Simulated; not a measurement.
# SnSe (Fm-3m): further runs

Runs on SnSe. Level: LDA. Tasks: band structure, single point, equation of state.

Program: an electronic-structure code. These are calculated values, not measurements. Logs are shortened: lines on timing, memory, paths and dates and some standing lists are left out, and cuts for length are marked.

## Step 1: The crystal as given

Symmetry: Fm-3m, No. 225, cubic system. The conventional cell has a = 6.020 Å, b = 6.020 Å, c = 6.020 Å, α = 90.00°, β = 90.00°, γ = 90.00°. Around Sn (site symmetry m-3m) lie 6 Se at 3.01 Å. Around Se (site symmetry m-3m) lie 6 Sn at 3.01 Å.

Measurements of this composition are mostly on another form, of space group No. 62.

## Step 2: Band structure, LDA

input.yaml

```yaml
crystal:
  lattice:
    - [0.0, 3.01, 3.01]
    - [3.01, 0.0, 3.01]
    - [3.01, 3.01, 0.0]
  atoms:
    - { symbol: Sn, position: [0.0, 0.0, 0.0] }
    - { symbol: Se, position: [0.5, 0.5, 0.5] }
hamiltonian:
  xc: lda
  pseudopotentials: { kind: paw }
kpoints:
  mp_grid: { grid: [8, 8, 8] }
  band_path:
    path:
      - [[0.0, 0.0, 0.0], [0.5, 0.0, 0.5], [0.5, 0.25, 0.75], [0.375, 0.375, 0.75], [0.0, 0.0, 0.0], [0.5, 0.5, 0.5], [0.625, 0.25, 0.625], [0.5, 0.25, 0.75], [0.5, 0.5, 0.5], [0.375, 0.375, 0.75]]
      - [[0.625, 0.25, 0.625], [0.5, 0.0, 0.5]]
    npoints: 14
scf:
  occupations: { method: fermi_dirac, width: 0.05 }
  n_extra_bands: 6
output:
  forces: true
  stress: true
  eigenvalues: true
  fatbands: true
```

Potentials or basis: built-in PAW.

Command:

```
$ dft run input.yaml --threads 2 --pin off --max-ram 5632MiB --backend cpu --events-out ev --progress --plain --runs-dir out
```

The program printed:

```text
Warning: RAYON_NUM_THREADS=2 ignored (pool sized by the plan → 2); use --threads N
scf.n_extra_bands = 6 over 15 filled bands (N_el = 30.0): the run solves 21 bands
Engine: dft, aarch64-unknown-linux-gnu
Pseudopotentials: kind: paw
Pseudopotential: Sn, paw, valence charge 14, recommended cutoff 420 eV (normal), Sn.paw
Pseudopotential: Se, paw, valence charge 16, recommended cutoff 420 eV (normal), Se.paw
Functional definition: SPW92
  exchange = slater_x
  correlation = pw_c
Crystal: 2 atoms, lattice volume = 54.542 Å³
Basis set: ecut = 420 eV, 1067 PW (Γ)
Bands: 21, of which v1, the nominal top of the filled ones, is band 15 counted from 1 (14 counted from 0)
Symmetry: 48 space group operations
Space group: Fm-3m (ITA 225), of the structure as read, at distance tolerance 3.8e-5 Å
k-points: 29 of 512
Non-local potential: Sn, projectors of the file, l = 0: 2, l = 1: 2, l = 2: 2, l = 3: 2
Non-local potential: Se, projectors of the file, l = 0: 2, l = 1: 2, l = 2: 3, l = 3: 1
PAW form: soft (Blöchl's): semilocal exchange-correlation on the pseudo side does not see the compensation charge
PAW frozen core: Sn, regenerated for the run's functional, and the local potential with it (the file was generated under x = pbe(κ = 0.804, μ = 0.2195149727645171), c = pbe(β = 0.06672455060314922))
PAW frozen core: Se, regenerated for the run's functional, and the local potential with it (the file was generated under x = pbe(κ = 0.804, μ = 0.2195149727645171), c = pbe(β = 0.06672455060314922))
PAW one-centre angular grid: Sn, 590 points (default); XC on 64 Gauss nodes
PAW one-centre angular grid: Se, 590 points (default); XC on 64 Gauss nodes
Initial density: superposition of atomic densities (neutral atoms: chi_scale 0, normalization atom), corrected by the library's trained network
Initial wavefunctions: pseudopotential atomic-orbital guess
Functional: x = slater, c = lda
SCF iter   1: F=—  HF=-11263.626703 eV  |F-HF|=—  |Δ(HF+E_count)|=         —  Δρ=5.03e-3  dr2=7.57e-3  ethr=1.77e-3  ⟨swp⟩=6.0  Hψ=2970  notcnv=0  defer=1
preconditioner: auto → none  [insulator: Δε(μ)=0.625 eV  Ē_g=19.089 eV  σ=0.050 eV  W_gap=1.00  n_scr=14 (ndim 8)  ℏωp=22.5 eV  f_vac=0.016  D(μ)=0.00/eV (n_scr^D=0)  ε∞_Penn≈2.4]
SCF iter   2: F=—  HF=-11263.622139 eV  |F-HF|=—  |Δ(HF+E_count)|=   4.56e-3  Δρ=2.10e-3  dr2=1.04e-3  ethr=2.52e-5  ⟨swp⟩=2.8  Hψ=1236  notcnv=0  defer=28
SCF iter   3: F=—  HF=-11263.621837 eV  |F-HF|=—  |Δ(HF+E_count)|=   3.02e-4  Δρ=4.92e-4  dr2=3.05e-4  ethr=3.45e-6  ⟨swp⟩=2.0  Hψ=860  notcnv=0  defer=28
SCF iter   4: F=—  HF=-11263.621737 eV  |F-HF|=—  |Δ(HF+E_count)|=   9.97e-5  Δρ=1.86e-4  dr2=9.07e-6  ethr=1.02e-6  ⟨swp⟩=2.6  Hψ=869  notcnv=0  defer=28
SCF iter   5: F=—  HF=-11263.621733 eV  |F-HF|=—  |Δ(HF+E_count)|=   3.75e-6  Δρ=3.53e-5  dr2=5.94e-7  ethr=3.02e-8  ⟨swp⟩=2.0  Hψ=1005  notcnv=0  defer=28
SCF iter   6: F=-11263.621733 eV  HF=-11263.621733 eV  |F-HF|=1.08e-7  |Δ(HF+E_count)|=   5.81e-7  Δρ=1.28e-5  dr2=9.19e-8  ethr=3.33e-10  ⟨swp⟩=8.2  Hψ=2993  notcnv=0
SCF 1 converged in 6 iterations: F = -11263.621733 eV  dr2 = 9.19e-8
NSCF: frozen V_eff on 142 k-points
SCF converged after 6 iterations
Free energy (F): -11263.621733 eV
Harris-Foulkes:  -11263.621733 eV  (|F-HF|=1.08e-7)
Internal energy: -11263.621688 eV  (E = F + TS)
E sigma→0 (E₀):  -11263.621711 eV
Entropy (-TS):   -0.000044 eV (-0.022 meV/atom)
Fermi energy:    8.933113 eV
--- Per-component energies (eV) ---
  E_band       = -487.033822
  E_kinetic    = 304.553942
  E_local      = -3338.150975  (includes V_loc(G=0)·N_el)
  E_nonlocal   = -617.580473
  E_hartree    = 1748.730908
  E_xc         = -483.200565
  E_vxc        = -197.496450  (∫ρ·V_xc dr)
  E_paw        = -5818.230210  (= ΣΔE_a)
  E_vpaw       = -135.840502  (= ΣTr[D̂ρ^β])
  E_aug_tail   = -0.000588  (compensation charges beyond the density's cutoff)
  E_ewald      = -3062.385987
  E_core_change = 2.642261  (= ΣΔE_core)
  E_smearing   = -0.000044  (= −TS)
  E_closure    = -0.000000  (closes the sum)
  Σ components = -11263.621733   (vs F -11263.621733, Δ=0.00e0)
--- Forces (eV/Å), atoms counted from 1 ---
  atom   1  Sn    -0.00000000     0.00000000     0.00000000
  atom   2  Se    -0.00000000     0.00000000     0.00000000
  max |Σ_I F_I| component: 4.16e-30 eV/Å
--- Stress (GPa, compression-positive) ---
       -3.359417      -0.000000      -0.000000
       -0.000000      -3.359417       0.000000
        0.000000       0.000000      -3.359417
  P = ⅓ Tr σ = -3.3594 GPa (-33.594 kbar)
--- Band table (eV; the first three rows and the last of 29) ---
  k-point 0: bands = ["-39.0879", "-39.0879", "-39.0861", "-39.0861", "-39.0861", "-12.7411", "-12.7411", "-12.7391", "-12.7391", "-12.7391", "-5.1526", "3.5103", "6.5812", "6.5812", "6.5812", "12.9589", "12.9589", "12.9589", "14.6264", "14.6264", "14.6264"]
  k-point 1: bands = ["-39.0879", "-39.0879", "-39.0860", "-39.0860", "-39.0860", "-12.7421", "-12.7421", "-12.7387", "-12.7374", "-12.7374", "-5.0435", "2.9648", "6.6020", "6.6020", "7.0028", "12.0987", "12.2545", "12.2545", "14.5674", "14.9936", "14.9936"]
  k-point 2: bands = ["-39.0879", "-39.0879", "-39.0860", "-39.0860", "-39.0860", "-12.7449", "-12.7449", "-12.7379", "-12.7329", "-12.7329", "-4.7499", "1.9190", "6.6717", "6.6717", "7.7088", "10.8058", "11.1223", "11.1223", "14.8452", "15.9538", "15.9538"]
  k-point 28: bands = ["-39.0879", "-39.0879", "-39.0860", "-39.0860", "-39.0859", "-12.7611", "-12.7401", "-12.7337", "-12.7337", "-12.7211", "-3.9183", "1.7343", "4.0478", "4.0478", "7.9320", "10.1523", "13.4546", "13.4546", "15.8994", "15.8994", "20.0257"]
```

Run time: 3.5 s. Hardware: 2 threads of Arm Neoverse V2, shared host; peak memory 0.32 GiB.

Results:

* Free energy: -11263.6217 eV
* Pressure: -3.4 GPa
* Band gap along the path: 0.16 eV, indirect (least direct gap 0.17 eV)

Levels at the corners of the path, in eV from the valence-band top:
```tsv
point	band 12	band 13	band 14	band 15	band 16	band 17	band 18	band 19
Γ	-5.25	-2.18	-2.18	-2.18	4.20	4.20	4.20	5.87
X	-6.16	-5.48	-3.63	-3.63	2.99	5.23	5.23	5.85
W	-7.02	-4.71	-4.71	-0.83	1.39	4.70	4.70	7.14
K	-7.11	-5.07	-3.16	-2.52	3.15	3.53	5.22	5.24
Γ	-5.25	-2.18	-2.18	-2.18	4.20	4.20	4.20	5.87
L	-8.14	-1.92	-1.92	-0.12	0.49	1.18	1.18	8.14
U	-7.11	-5.07	-3.16	-2.52	3.15	3.53	5.22	5.24
W	-7.02	-4.71	-4.71	-0.83	1.39	4.70	4.70	7.14
L	-8.14	-1.92	-1.92	-0.12	0.49	1.18	1.18	8.14
K	-7.11	-5.07	-3.16	-2.52	3.15	3.53	5.22	5.24
U	-7.11	-5.07	-3.16	-2.52	3.15	3.53	5.22	5.24
X	-6.16	-5.48	-3.63	-3.63	2.99	5.23	5.23	5.85
```

Caveat: spin-orbit coupling is left out, which moves the levels of the heavy elements; the PAW data sets come from PBE, with cores solved anew for the run's functional, which leaves a small shift of forces and pressure.

## Step 3: Single point, LDA, 25.63 Å³/atom (volume scaled by 0.94)

input.yaml

```yaml
crystal:
  lattice:
    - [0.0, 2.9485541872, 2.9485541872]
    - [2.9485541872, 0.0, 2.9485541872]
    - [2.9485541872, 2.9485541872, 0.0]
  atoms:
    - { symbol: Sn, position: [0.0, 0.0, 0.0] }
    - { symbol: Se, position: [0.5, 0.5, 0.5] }
hamiltonian:
  xc: lda
  pseudopotentials: { kind: paw }
kpoints:
  mp_grid: { grid: [8, 8, 8] }
scf:
  occupations: { method: fermi_dirac, width: 0.05 }
output:
  forces: true
  stress: true
  eigenvalues: true
```

Potentials or basis: built-in PAW.

Command:

```
$ dft run input.yaml --threads 2 --pin off --max-ram 5632MiB --backend cpu --events-out ev --progress --plain --runs-dir out
```

Wall time 0.94 s (2 threads of Arm Neoverse V2, shared host); peak memory 0.31 GiB.

The run converged. Its results:

```yaml
Free_energy: -11263.6592 eV
Pressure: -0.1 GPa
Band_gap_on_the_k_mesh: 0.78 eV, indirect (least direct gap 0.89 eV)
```

Caveat: spin-orbit coupling is left out, which moves the levels of the heavy elements; the PAW data sets come from PBE, with cores solved anew for the run's functional, which leaves a small shift of forces and pressure.

## Step 4: Single point, LDA, 26.18 Å³/atom (volume scaled by 0.96)

input.yaml, as its differences from that of step 3:

```diff
@@ -2,5 +2,5 @@
   lattice:
-    - [0.0, 2.9485541872, 2.9485541872]
-    - [2.9485541872, 0.0, 2.9485541872]
-    - [2.9485541872, 2.9485541872, 0.0]
+    - [0.0, 2.9693193375, 2.9693193375]
+    - [2.9693193375, 0.0, 2.9693193375]
+    - [2.9693193375, 2.9693193375, 0.0]
   atoms:
```

Command:

```
$ dft run input.yaml --threads 2 --pin off --max-ram 5632MiB --backend cpu --events-out ev --progress --plain --runs-dir out
```

It took 0.94 s on 2 threads of Arm Neoverse V2, shared host; peak memory 0.31 GiB.

It converged, with:

```yaml
Free_energy: -11263.6542 eV
Pressure: -1.3 GPa
Band_gap_on_the_k_mesh: 0.75 eV, indirect (least direct gap 0.79 eV)
```

Caveat: spin-orbit coupling is left out, which moves the levels of the heavy elements; the PAW data sets come from PBE, with cores solved anew for the run's functional, which leaves a small shift of forces and pressure.

## Step 5: Single point, LDA, 26.73 Å³/atom (volume scaled by 0.98)

input.yaml, as its differences from that of step 4:

```diff
@@ -2,5 +2,5 @@
   lattice:
-    - [0.0, 2.9693193375, 2.9693193375]
-    - [2.9693193375, 0.0, 2.9693193375]
-    - [2.9693193375, 2.9693193375, 0.0]
+    - [0.0, 2.989798049, 2.989798049]
+    - [2.989798049, 0.0, 2.989798049]
+    - [2.989798049, 2.989798049, 0.0]
   atoms:
@@ -19 +19,5 @@
   eigenvalues: true
+  write_density: true
+  write_potential: true
+  elf: true
+  volumetric_format: npy
```

Command:

```
$ dft run input.yaml --threads 2 --pin off --max-ram 5632MiB --backend cpu --events-out ev --progress --plain --runs-dir out
```

Wall time 1.2 s (2 threads of Arm Neoverse V2, shared host); peak memory 0.32 GiB.

It converged, with:

```
Free energy            : -11263.6414 eV
Pressure               : -2.4 GPa
Band gap on the k mesh : 0.70 eV, direct
```

Caveat: spin-orbit coupling is left out, which moves the levels of the heavy elements; the PAW data sets come from PBE, with cores solved anew for the run's functional, which leaves a small shift of forces and pressure.

## Step 6: Single point, LDA, 27.27 Å³/atom

input.yaml

```yaml
crystal:
  lattice:
    - [0.0, 3.01, 3.01]
    - [3.01, 0.0, 3.01]
    - [3.01, 3.01, 0.0]
  atoms:
    - { symbol: Sn, position: [0.0, 0.0, 0.0] }
    - { symbol: Se, position: [0.5, 0.5, 0.5] }
hamiltonian:
  xc: lda
  pseudopotentials: { kind: paw }
kpoints:
  mp_grid: { grid: [8, 8, 8] }
scf:
  occupations: { method: fermi_dirac, width: 0.05 }
output:
  forces: true
  stress: true
  eigenvalues: true
```

Potentials or basis: built-in PAW.

Command:

```
$ dft run input.yaml --threads 2 --pin off --max-ram 5632MiB --backend cpu --events-out ev --progress --plain --runs-dir out
```

It took 0.93 s on 2 threads of Arm Neoverse V2, shared host; peak memory 0.32 GiB.

The run converged. Its results:

```yaml
Free_energy: -11263.6217 eV
Pressure: -3.4 GPa
Band_gap_on_the_k_mesh: 0.61 eV, direct
```

Caveat: spin-orbit coupling is left out, which moves the levels of the heavy elements; the PAW data sets come from PBE, with cores solved anew for the run's functional, which leaves a small shift of forces and pressure.

## Step 7: Single point, LDA, 27.82 Å³/atom (volume scaled by 1.02)

input.yaml, as its differences from that of step 6:

```diff
@@ -2,5 +2,5 @@
   lattice:
-    - [0.0, 3.01, 3.01]
-    - [3.01, 0.0, 3.01]
-    - [3.01, 3.01, 0.0]
+    - [0.0, 3.0299343558, 3.0299343558]
+    - [3.0299343558, 0.0, 3.0299343558]
+    - [3.0299343558, 3.0299343558, 0.0]
   atoms:
@@ -19 +19,5 @@
   eigenvalues: true
+  write_density: true
+  write_potential: true
+  elf: true
+  volumetric_format: npy
```

Command:

```
$ dft run input.yaml --threads 2 --pin off --max-ram 5632MiB --backend cpu --events-out ev --progress --plain --runs-dir out
```

Run time: 1.4 s. Hardware: 2 threads of Arm Neoverse V2, shared host; peak memory 0.32 GiB.

The run converged. Its results:

```yaml
Free_energy: -11263.5959 eV
Pressure: -4.2 GPa
Band_gap_on_the_k_mesh: 0.53 eV, direct
```

Caveat: spin-orbit coupling is left out, which moves the levels of the heavy elements; the PAW data sets come from PBE, with cores solved anew for the run's functional, which leaves a small shift of forces and pressure.

## Step 8: Single point, LDA, 28.36 Å³/atom (volume scaled by 1.04)

input.yaml, as its differences from that of step 7:

```diff
@@ -2,5 +2,5 @@
   lattice:
-    - [0.0, 3.0299343558, 3.0299343558]
-    - [3.0299343558, 0.0, 3.0299343558]
-    - [3.0299343558, 3.0299343558, 0.0]
+    - [0.0, 3.0496098055, 3.0496098055]
+    - [3.0496098055, 0.0, 3.0496098055]
+    - [3.0496098055, 3.0496098055, 0.0]
   atoms:
```

Command:

```
$ dft run input.yaml --threads 2 --pin off --max-ram 5632MiB --backend cpu --events-out ev --progress --plain --runs-dir out
```

Wall time 1.4 s (2 threads of Arm Neoverse V2, shared host); peak memory 0.32 GiB.

Results (log left out):

* Free energy: -11263.5646 eV
* Pressure: -5.0 GPa
* Band gap on the k mesh: 0.45 eV, direct

Caveat: spin-orbit coupling is left out, which moves the levels of the heavy elements; the PAW data sets come from PBE, with cores solved anew for the run's functional, which leaves a small shift of forces and pressure.

## Step 9: Single point, LDA, 28.91 Å³/atom (volume scaled by 1.06)

input.yaml, as its differences from that of step 8:

```diff
@@ -2,5 +2,5 @@
   lattice:
-    - [0.0, 3.0496098055, 3.0496098055]
-    - [3.0496098055, 0.0, 3.0496098055]
-    - [3.0496098055, 3.0496098055, 0.0]
+    - [0.0, 3.0690345955, 3.0690345955]
+    - [3.0690345955, 0.0, 3.0690345955]
+    - [3.0690345955, 3.0690345955, 0.0]
   atoms:
```

Potentials or basis: built-in PAW.

Command:

```
$ dft run input.yaml --threads 2 --pin off --max-ram 5632MiB --backend cpu --events-out ev --progress --plain --runs-dir out
```

Wall time 1.3 s (2 threads of Arm Neoverse V2, shared host); peak memory 0.32 GiB.

Results (log left out):

| Property | Result |
| --- | --- |
| Free energy | -11263.5284 eV |
| Pressure | -5.7 GPa |
| Band gap on the k mesh | 0.38 eV, direct |

Caveat: spin-orbit coupling is left out, which moves the levels of the heavy elements; the PAW data sets come from PBE, with cores solved anew for the run's functional, which leaves a small shift of forces and pressure.

## Step 10: Equation of state, LDA

This step only gathers the single runs of the series.

What came out:

```yaml
Equilibrium_volume: "25.58 Å³/atom (rough: see the caveat)"
Bulk_modulus: 60 GPa (rough)
```

Energy against volume, from the lowest point:
```tsv
volume (Å³/atom)	energy (meV/atom)
25.635	0.00
26.180	2.52
26.725	8.92
27.271	18.75
27.816	31.68
28.362	47.33
28.907	65.44
```

Caveat: the minimum lies near or beyond the end of the volumes run.
